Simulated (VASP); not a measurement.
# HBr (Fmmm) in VASP: single point with PBE+D3(BJ)

Aim: the single point of HBr with PBE+D3(BJ).

Program: VASP 6.6.1. These are calculated values, not measurements. Logs are shortened: lines on timing, memory, paths and dates and some standing lists are left out, and cuts for length are marked.

## Step 1: The crystal as given

The structure is orthorhombic, space group Fmmm (No. 69). The conventional cell has a = 5.555 Å, b = 5.640 Å, c = 6.063 Å, α = 90.00°, β = 90.00°, γ = 90.00°. H (site symmetry mmm) is surrounded by 6 Br at 2.78 to 3.03 Å. Around Br (site symmetry mmm) lie 6 H at 2.78 to 3.03 Å.

## Step 2: Single point, PBE+D3(BJ)

The input, INCAR:

```
ALGO = Normal
EDIFF = 1E-6
ENCUT = 520
GGA = PE
ISIF = 2
ISMEAR = 0
IVDW = 12
LASPH = T
LCHARG = F
LREAL = F
LWAVE = F
NBANDS = 11
NELM = 100
PREC = Accurate
SIGMA = 0.1
```

The input, KPOINTS:

```
k-points
0
Gamma
  6 6 6
```

The input, POSCAR:

```
HBr
1.0
    0.0000000000      2.8200000000      3.0315000000
    2.7775000000      0.0000000000      3.0315000000
    2.7775000000      2.8200000000      0.0000000000
H Br
1 1
Direct
    0.0000000000      0.0000000000      0.0000000000
    0.5000000000      0.5000000000      0.5000000000
```

Potentials or basis: VASP PAW PBE potentials, release 64 (H, Br).

Launch:

```console
cat potpaw_PBE.64/H/POTCAR potpaw_PBE.64/Br/POTCAR > POTCAR
mpirun -np 1 vasp_std > vasp.out
```

OUTCAR:

```text
EDIFF = 1E-6
   ENCUT = 520
   GGA = PE
   ISIF = 2
   ISMEAR = 0
   IVDW = 12
   LASPH = T
   LREAL = F
   NELM = 100
   PREC = Accurate
 IVDW          = 12

 ion  position               nearest neighbor table
   1  0.000  0.000  0.000-
   2  0.500  0.500  0.500-

  LATTYP: Found a face centered orthorhombic cell.
 ALAT       =     5.5550000000
 B/A-ratio  =     1.0153015302
 C/A-ratio  =     1.0914491449

  Lattice vectors:

 A1 = (   0.0000000000,   2.8200000000,   3.0315000000)
 A2 = (   2.7775000000,   0.0000000000,   3.0315000000)
 A3 = (   2.7775000000,   2.8200000000,   0.0000000000)

Analysis of symmetry for initial positions (statically):
=====================================================================
 Subroutine PRICEL returns:
 Original cell was already a primitive cell.

 Routine SETGRP: Setting up the symmetry group for a
 face centered orthorhombic supercell.

 Subroutine GETGRP returns: Found  8 space group operations
 (whereof  8 operations were pure point group operations)
 out of a pool of  8 trial point group operations.

The static configuration has the point symmetry D_2h.

Analysis of symmetry for dynamics (positions and initial velocities):
=====================================================================
 Subroutine PRICEL returns:
 Original cell was already a primitive cell.

 Routine SETGRP: Setting up the symmetry group for a
 face centered orthorhombic supercell.

 Subroutine GETGRP returns: Found  8 space group operations
 (whereof  8 operations were pure point group operations)
 out of a pool of  8 trial point group operations.

The dynamic configuration has the point symmetry D_2h.

 Subroutine INISYM returns: Found  8 space group operations
 (whereof  8 operations are pure point group operations),
 and found     1 'primitive' translations

----------------------------------------------------------------------------------------

                                     Primitive cell

  volume of cell :      47.4888

  direct lattice vectors                    reciprocal lattice vectors
     0.000000000  2.820000000  3.031500000    -0.180018002  0.177304965  0.164934851
     2.777500000  0.000000000  3.031500000     0.180018002 -0.177304965  0.164934851
     2.777500000  2.820000000  0.000000000     0.180018002  0.177304965 -0.164934851

  length of vectors
     4.140337215  4.111508057  3.958144294     0.301740015  0.301740015  0.301740015

  position of ions in fractional coordinates (direct lattice)
     0.000000000  0.000000000  0.000000000
     0.500000000  0.500000000  0.500000000

  ion indices of the primitive-cell ions
   primitive index   ion index
                 1           1
                 2           2

----------------------------------------------------------------------------------------

 KPOINTS: k-points

Automatic generation of k-mesh.
 Grid dimensions read from file:
 generate k-points for:    6    6    6

 Generating k-lattice:

  Cartesian coordinates                     Fractional coordinates (reciprocal lattice)
    -0.030003000  0.029550827  0.027489142     0.166666667  0.000000000  0.000000000
     0.030003000 -0.029550827  0.027489142     0.000000000  0.166666667  0.000000000
     0.030003000  0.029550827 -0.027489142    -0.000000000 -0.000000000  0.166666667

  Length of vectors
     0.050290002  0.050290002  0.050290002

  Shift w.r.t. Gamma in fractional coordinates (k-lattice)
     0.000000000  0.000000000  0.000000000

 Subroutine IBZKPT returns following result:
 ===========================================

 Found     46 irreducible k-points:

 Following reciprocal coordinates:
            Coordinates               Weight
  0.000000  0.000000  0.000000      1.000000
  0.166667 -0.000000 -0.000000      8.000000
  0.333333  0.000000  0.000000      8.000000
  0.500000  0.000000  0.000000      4.000000
  0.166667  0.166667  0.000000      2.000000
  0.333333  0.166667  0.000000      8.000000
[... 16 lines left out ...]
 -0.166667  0.166667  0.166667      8.000000
  0.500000  0.333333  0.166667      4.000000
 [... further k-points ...]
   k-points           NKPTS =     46   k-points in BZ     NKDIM =     46   number of bands    NBANDS=     11
   number of dos      NEDOS =    301   number of ions     NIONS =      2
   total plane-waves  NPLWV =  30720
   dimension x,y,z NGX =    32 NGY =   32 NGZ =   30
   dimension x,y,z NGXF=    64 NGYF=   64 NGZF=   60
   ions per type =               1   1
   NGX,Y,Z   is equivalent  to a cutoff of  12.85, 12.94, 12.60 a.u.
   NGXF,Y,Z  is equivalent  to a cutoff of  25.70, 25.88, 25.20 a.u.
 SYSTEM =  unknown system
   PREC   = accura    normal or accurate (medium, high low for compatibility)
   ISTART =      0    job   : 0-new  1-cont  2-samecut
   ICHARG =      2    charge: 1-file 2-atom 10-const
   ISPIN  =      1    spin polarized calculation?
   LNONCOLLINEAR =      F non collinear calculations
   LSORBIT =      F    spin-orbit coupling
   LASPH  =      T    aspherical Exc in radial PAW
   ENCUT  =  520.0 eV  38.22 Ry    6.18 a.u.   7.70  7.64  7.36*2*pi/ulx,y,z
   NELM   =    100;   NELMIN=  2; NELMDL= -5     # of ELM steps
   EDIFF  = 0.1E-05   stopping-criterion for ELM
   LREAL  =      F    real-space projection
   EDIFFG = 0.1E-04   stopping-criterion for IOM
   NSW    =      0    number of steps for IOM
   IBRION =     -1    ionic relax: 0-MD 1-quasi-New 2-CG
   NFREE  =      0    steps in history (QN), initial steepest desc. (CG)
   ISIF   =      2    stress and relaxation
   ISYM   =      2    0-nonsym 1-usesym 2-fastsym
   POTIM  = 0.5000    time-step for ionic-motion
   TEBEG  =    0.0;   TEEND  =   0.0 temperature during run
   PSTRESS=    0.0 pullay stress
   NELECT =       8.0000    total number of electrons
   NUPDOWN=      -1.0000    fix difference up-down
   EMIN   =  10.00;   EMAX   =-10.00  energy-range for DOS
   EFERMI =   0.00;   METHOD = LEGACY
   ISMEAR =     0;   SIGMA  =   0.10  broadening in eV -4-tet -1-fermi 0-gaus
   EFERMI_NEDOS =   21; number of points for ismear=-14 and -15
   IALGO  =     38    algorithm
   IMIX   =      4    mixing-type and parameters
     AMIX     =   0.40;   BMIX     =  1.00
     AMIX_MAG =   1.60;   BMIX_MAG =  1.00
  volume/ion in A,a.u.               =      23.74       160.23
  Fermi-wavevector in a.u.,A,eV,Ry     =   0.904152  1.708599 11.122628  0.817490
  Thomas-Fermi vector in A             =   2.027564
   LORBIT       =      0    0 simple, 1 ext, 2 COOP (PROOUT), +10 PAW based schemes
   GGA     = PE    functional components
   LHFCALC =     F    Hartree Fock is set to
   AEXX    =    0.0000 exact exchange contribution
   IVDW    =    12    specifies the selected vdW correction
   LEPSILON=     F    determine dielectric tensor
   LRPA    =     F    only Hartree local field effects (RPA)
 non-spin polarized calculation
 Gauss-broadening in eV      SIGMA  =   0.10
  energy-cutoff  :      520.00
  volume of cell :       47.49
 maximum number of plane-waves:      1299
   NGX = 15   NGY = 15   NGZ = 15

 number of electron       8.0000000 magnetization

 Free energy of the ion-electron system (eV)
  ---------------------------------------------------
  ext. energy  EPLUGINS =         0.00000000
  ---------------------------------------------------
  free energy    TOTEN  =        -2.65682039 eV

  energy without entropy =       -2.65248912  energy(sigma->0) =       -2.65465475

 E-fermi :  -1.9390     XC(G=0):  -7.5741

 val. band max:       -1.9884891160   @ k =   0.0000   0.0000   0.0000
 cond. band min:      -1.9122801518   @ k =   0.0000   0.0000   0.0000
 fundamental gap:      0.0762089641
 Fermi energy:        -1.9390126429

 k-point     1 :       0.0000    0.0000    0.0000
  band No.  band energies     occupation
      1     -15.2940      2.00000
      2      -2.5082      2.00000
      3      -2.0264      1.78343
      4      -1.9885      1.51589
      5      -1.9123      0.70539
      6       7.9118      0.00000
      7       9.0536      0.00000
      8       9.5858      0.00000
      9       9.6892      0.00000
     10      11.5590      0.00000
     11      12.0244      0.00000

 k-point     2 :       0.1667   -0.0000   -0.0000
  band No.  band energies     occupation
      1     -15.2147      2.00000
      2      -3.6357      2.00000
      3      -2.0334      1.81805
      4      -2.0165      1.72667
      5      -1.0220      0.00000
      6       7.1801      0.00000
      7       8.9759      0.00000
      8       9.2550      0.00000
      9       9.7678      0.00000
     10      10.7303      0.00000
     11      11.0233      0.00000

 k-point     3 :       0.3333    0.0000    0.0000
  band No.  band energies     occupation
      1     -15.0475      2.00000
      2      -4.7200      2.00000
      3      -2.1799      1.99934
      4      -2.0811      1.95554
      5      -0.2602      0.00000
      6       5.7245      0.00000
      7       8.2234      0.00000
      8       8.8620      0.00000
      9      10.1957      0.00000
     10      12.1025      0.00000
     11      12.2668      0.00000
[... 267 lines left out ...]
 k-point    23 :      -0.1667    0.1667    0.1667
  band No.  band energies     occupation
      1     -15.0372      2.00000
      2      -4.4551      2.00000
      3      -2.3774      2.00000
      4      -2.2717      2.00000
      5      -0.5486      0.00000
      6       6.7412      0.00000
      7       7.9727      0.00000
      8       9.1995      0.00000
      9       9.8276      0.00000
     10      11.3461      0.00000
     11      13.0029      0.00000

 k-point    24 :       0.5000    0.3333    0.1667
  band No.  band energies     occupation
      1     -14.9730      2.00000
      2      -4.2574      2.00000
      3      -2.8196      2.00000
      4      -2.6310      2.00000
      5      -0.8106      0.00000
      6       7.1204      0.00000
      7       7.7633      0.00000
      8       9.1752      0.00000
      9      11.7056      0.00000
     10      12.3111      0.00000
     11      14.3113      0.00000

 [... further k-points ...]

------------------------ aborting loop because EDIFF is reached ----------------------------------------

 Edisp (eV)   -0.25166

 E8    (eV) :    -0.0886

  FORCE on cell =-STRESS in cart. coord.  units (eV):
  Direction    XX          YY          ZZ          XY          YZ          ZX
  --------------------------------------------------------------------------------------
  -------------------------------------------------------------------------------------
  Total      -3.01335    -2.64910    -1.45721     0.00000     0.00000     0.00000
  in kB    -101.66455   -89.37538   -49.16355     0.00000     0.00000     0.00000
  external pressure =      -80.07 kB  Pullay stress =        0.00 kB

 VOLUME and BASIS-vectors are now :
 -----------------------------------------------------------------------------
  energy-cutoff  :      520.00
  volume of cell :       47.49
      direct lattice vectors                 reciprocal lattice vectors
     0.000000000  2.820000000  3.031500000    -0.180018002  0.177304965  0.164934851
     2.777500000  0.000000000  3.031500000     0.180018002 -0.177304965  0.164934851
     2.777500000  2.820000000  0.000000000     0.180018002  0.177304965 -0.164934851

 POSITION                                       TOTAL-FORCE (eV/Angst)
 -----------------------------------------------------------------------------------
      0.00000      0.00000      0.00000         0.000000      0.000000      0.000000
      2.77750      2.82000      3.03150         0.000000      0.000000      0.000000
 -----------------------------------------------------------------------------------
    total drift:                               -0.000000     -0.000000      0.000000

  FREE ENERGIE OF THE ION-ELECTRON SYSTEM (eV)
  ---------------------------------------------------
  free  energy   TOTEN  =        -2.9084820346 eV

  energy  without entropy=       -2.9041507704  energy(sigma->0) =       -2.90631640
```

Run time: 13 s. Hardware: 1 thread of AMD EPYC 9R45 (Zen 5), shared host; peak memory 0.16 GiB.

Results:

```
Free energy                : -2.9085 eV
Pressure                   : -8.0 GPa
Band gap on the k mesh     : none (metal or under the smearing width)
Dispersion energy per atom : -0.126 eV
```

Stress tensor (GPa, compression positive):
```
-10.17   0.00   0.00
  0.00  -8.94   0.00
  0.00   0.00  -4.92
```

Levels at points of the mesh, in eV from the Fermi level:
| k point | band 2 | band 3 | band 4 | band 5 | band 6 | band 7 |
| --- | --- | --- | --- | --- | --- | --- |
| (0.00, 0.00, 0.00) | -0.57 | -0.09 | -0.05 | 0.03 | 9.85 | 10.99 |
| (0.50, 0.00, 0.00) | -3.20 | -0.32 | -0.16 | 1.95 | 7.07 | 9.77 |
| (0.50, 0.50, 0.00) | -1.89 | -0.67 | -0.60 | -0.58 | 8.57 | 11.35 |
| (0.50, 0.00, 0.50) | -1.93 | -0.99 | -0.65 | -0.59 | 8.35 | 12.09 |
| (0.00, 0.50, 0.50) | -1.93 | -0.98 | -0.66 | -0.65 | 8.28 | 12.25 |

Caveat: pairwise dispersion overbinds metals, which lowers pressure and volume.
